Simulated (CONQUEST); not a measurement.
Runs of CONQUEST 1.3 on CdSe. It takes space group Fm-3m (No. 225, cubic). Conventional cell: a = 5.748 Å, b = 5.748 Å, c = 5.748 Å, α = 90.00°, β = 90.00°, γ = 90.00°. Cd (site symmetry m-3m) has 6 Se at 2.87 Å as nearest neighbours. Se (site symmetry m-3m) has 6 Cd at 2.87 Å as nearest neighbours. Measurements of this composition are mostly on another form, of space group No. 186.

| task | level | potentials or basis | spin | fixed moment (μB) | cell | k mesh | smearing | SCF tolerance | ensemble | temperature | max steps of the ions | cell optimisation | other keys | mesh quality | gap on the mesh (eV) | pressure (GPa) | moment (μB) |
| --- | --- | --- | --- | --- | --- | --- | --- | --- | --- | --- | --- | --- | --- | --- | --- | --- | --- |
| single point | PBE | PseudoDojo NC PBE, DZP, grid cutoff 120 Ha | off | - | as given | 7 × 7 × 5 | fermi-dirac 0.05 eV | 1e-06 | - | - | - | - | - | not flagged | none | (a) | - |
| single point | BLYP | PseudoDojo NC PBE, SZP, grid cutoff 100 Ha | collinear, ferromagnetic start | 0 | as given | 6 × 6 × 4 | fermi-dirac 0.027 eV | 1e-06 | - | - | - | - | - | not flagged | - | 5.5 | 0.00 |
| single point | LDA-VWN | PseudoDojo NC LDA, DZ, grid cutoff 100 Ha | collinear, antiferromagnetic start | - | volume scaled by 0.8 | 5 × 5 × 3 | fermi-dirac 0.1 eV | 1e-06 | - | - | - | - | - | coarse | none | 13.7 | 0.00 |
| relaxation of cell and atoms | PBEsol | PseudoDojo NC PBEsol, SZP, grid cutoff 80 Ha | off | - | relaxed from: volume scaled by 1.04 | 4 × 4 × 3 | methfessel-paxton of order 1 0.2 eV | 1e-06 | - | - | 25 | edges and atoms together | - | coarse | none | 0.0 | - |

Question: Fill in the values left out.

Answer: (a) 0.2.

Caveats: some runs use coarse meshes; the basis of atomic orbitals isn't converged, which shifts pressures, moduli and gaps; the atomic basis is small (some runs); the box holds several primitive cells, so bands are folded and the points are those of the box's own zone (some runs); the run breaks the cell's symmetry a little (some runs); the potentials were made for another functional, which shifts forces and pressure (some runs); the total moment is fixed, so each spin has its own Fermi level (some runs); only the three edges of the box relax, its angles stay right (some runs).

A k mesh can miss the band edges, and the runs leave out spin-orbit coupling on Cd, Se.

A gap of «none» marks a metal or a gap under the smearing width.

Wall times: LDA-VWN single point, 28 s; BLYP single point, 43 s; PBE single point, 67 s; PBEsol cell relaxation, 5 min. They ran on one thread of various Intel Xeon processors. Launch command: `Conquest`. Each time covers all that its run computed. The hosts were shared with other jobs.
